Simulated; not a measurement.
GaGeTe (R-3m) from a database of computed structures, relaxed with r2SCAN+rVV10. It is trigonal, R-3m (No. 166); conventional cell a = 4.054 Å, c = 35.004 Å, 27.68 Å³ an atom. Around Ga lie 1 Ge at 2.42 Å and 3 Te at 2.66 Å; around Ge lie 1 Ga at 2.42 Å and 3 Ge at 2.47 Å; around Te lie 3 Ga at 2.66 Å.

The axes x, y and z are those of this cell:
```
CELL_PARAMETERS angstrom
2.02709 1.17034 11.66810
-2.02709 1.17034 11.66810
0.00000 -2.34068 11.66810
ATOMIC_POSITIONS crystal
Ga 0.25272 0.25272 0.25272
Ga 0.74728 0.74728 0.74728
Ge 0.32199 0.32199 0.32199
Ge 0.67801 0.67801 0.67801
Te 0.11653 0.11653 0.11653
Te 0.88347 0.88347 0.88347
```

Unstrained: The r2SCAN gap is direct at T: 0.503 eV. With HSE06 the gap is 0.869 eV and direct, at T. Meshes: r2SCAN 8×8×8, HSE06 4×4×4. Strains are changes of length per length. After each strain the atoms were relaxed again with r2SCAN+rVV10 within the symmetry that the strain leaves, so tilts or polar shifts that break it weren't tested; points keep the names that they have in the unstrained zone. (Simulation; spin polarisation is off.)

Question: Apply uniaxial +2.07 % along y, other directions held. How far does the gap move, against the unstrained cell?

Answer: r2SCAN: the gap goes from 0.503 to 0.257 eV (-0.246 eV). HSE06: the gap goes from 0.869 to 0.613 eV (-0.256 eV).

Question: Apply biaxial -5.77 % in x and y, z held. How far does the gap move, against the unstrained cell?

Answer: r2SCAN: the gap goes from 0.503 to 0.740 eV (+0.237 eV); it turns from direct (T) to indirect (T → (-0.107, 1/3, 1/3)). HSE06: the gap goes from 0.869 to 1.080 eV (+0.211 eV); it turns from direct (T) to indirect (T → (-0.107, 1/3, 1/3)).

Question: Apply uniaxial +1.62 % along z, other directions held. How far does the gap move, against the unstrained cell?

Answer: r2SCAN: the gap goes from 0.503 to 0.618 eV (+0.115 eV). HSE06: the gap goes from 0.869 to 0.989 eV (+0.120 eV).

Spin-orbit coupling is left out, which matters wherever the heavy atoms make up the band edges.

Where an edge lies off the special points, it is a point of the mesh or the k point where a search put PBE's edge or least direct gap, reused for the other functionals, whose own edges may lie a little apart.

Coordinates of k points refer to the reciprocal vectors of the primitive cell of the runs.

Wall time of the runs with 6 atoms in the input: r2SCAN single point (4 runs), 21 to 46 s each; HSE06 single point (4 runs), 3 to 4.7 min each. They ran on 4 threads of Arm Neoverse V1. Launch command: `dft run input.yaml --threads 4 --pin off --max-ram 4608MiB --backend cpu --events-out ev --progress --plain --runs-dir out`. Each time covers all that its run computed. The hosts were shared, and the program was a development build.
